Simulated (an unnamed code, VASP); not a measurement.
InGaAs2 in VASP and in the unnamed code

File INCAR:

```
SYSTEM = InGaAs2
PREC = Accurate
ENCUT = 520
EDIFF = 1E-7
ISMEAR = -1
SIGMA = 0.05
LREAL = .False.
LASPH = .True.
NELM = 80
ALGO = Normal
ISIF = 2
LWAVE = .False.
LCHARG = .False.
GGA = PS
NBANDS = 26
```

Contents of KPOINTS:

```
Automatic mesh
0
Gamma
  7 7 7
  0 0 0
```

The input POSCAR:

```
InGaAs2
1.0
    2.1144150349      1.2207580896      6.9005105933
   -2.1144150349      1.2207580896      6.9005105933
    0.0000000000     -2.4415161791      6.9005105933
In As Ga
1 2 1
Direct
    0.6248580000      0.6248580000      0.6248580000
    0.4956040000      0.4956040000      0.4956040000
    0.0047500000      0.0047500000      0.0047500000
    0.1247890000      0.1247890000      0.1247890000
```

Contents of input.yaml:

```yaml
crystal:
  lattice:
    - [2.1144150349, 1.2207580896, 6.9005105933]
    - [-2.1144150349, 1.2207580896, 6.9005105933]
    - [0.0, -2.4415161791, 6.9005105933]
  atoms:
    - { symbol: In, position: [0.624858, 0.624858, 0.624858] }
    - { symbol: As, position: [0.495604, 0.495604, 0.495604] }
    - { symbol: As, position: [0.00475, 0.00475, 0.00475] }
    - { symbol: Ga, position: [0.124789, 0.124789, 0.124789] }
hamiltonian:
  xc: pbesol
  pseudopotentials: { kind: paw }
kpoints:
  mp_grid: { grid: [7, 7, 7] }
scf:
  occupations: { method: fermi_dirac, width: 0.05 }
output:
  forces: true
  stress: true
  eigenvalues: true
```

The cell comes from a database or a generator and needn't be the stable form of this composition.

Alike in both runs: task single point; functional PBEsol; k mesh 7 × 7 × 7; occupations fermi-dirac, width 0.05 eV; no spin polarisation.

```csv
,VASP,unnamed code
version,VASP 6.6.1,unnamed code
potentials or method,"VASP PAW PBE potentials, release 64 (In_d, As, Ga_d)",unnamed-code PAW
plane-wave cutoff (eV),520,420
valence electrons in the cell,36,56
```

VASP gave:

| Item | Value |
| --- | --- |
| gap on the k mesh at the Fermi level (eV) | none |
| pressure (GPa) | -2.6 |
| largest component of the traceless stress (GPa) | 0.09 |
| rms of the force components (eV/Å) | 0.013 |

Task: Which values does the unnamed code return?

Result: gap on the k mesh at the Fermi level (eV): none; pressure (GPa): -2.7; largest component of the traceless stress (GPa): 0.09; rms of the force components (eV/Å): 0.013.

Atom by atom the forces differ by 0.001 eV/Å (rms over components). A gap of «none» marks a metal or a gap that the smearing closes. With one functional, cell and mesh, what is left measures potentials, basis and numerics. The two sets of potentials don't hold the same shells in valence.

Caveats: the PAW data sets were made with another functional, which shifts forces and pressure a little (VASP); the PAW data sets come from PBE, with cores solved anew for the run's functional, which leaves a small shift of forces and pressure (unnamed code).

Cost of the runs:

|  | VASP | unnamed code |
| --- | --- | --- |
| wall time | not given | 8.7 s |
| run on | 1 core | 1 thread |
| processor | Intel Xeon 6975P-C (Granite Rapids) | Intel Xeon at 2.3 GHz |
| launch command | `mpirun -np 1 vasp_std > vasp.out` | `dft run input.yaml --threads 1 --pin off --max-ram 3584MiB --backend cpu --events-out ev --progress --plain --runs-dir out` |

Each time is that of a single run on a shared host, so it is rough. A run may also have computed things that aren't shown. The unnamed code was a development build.
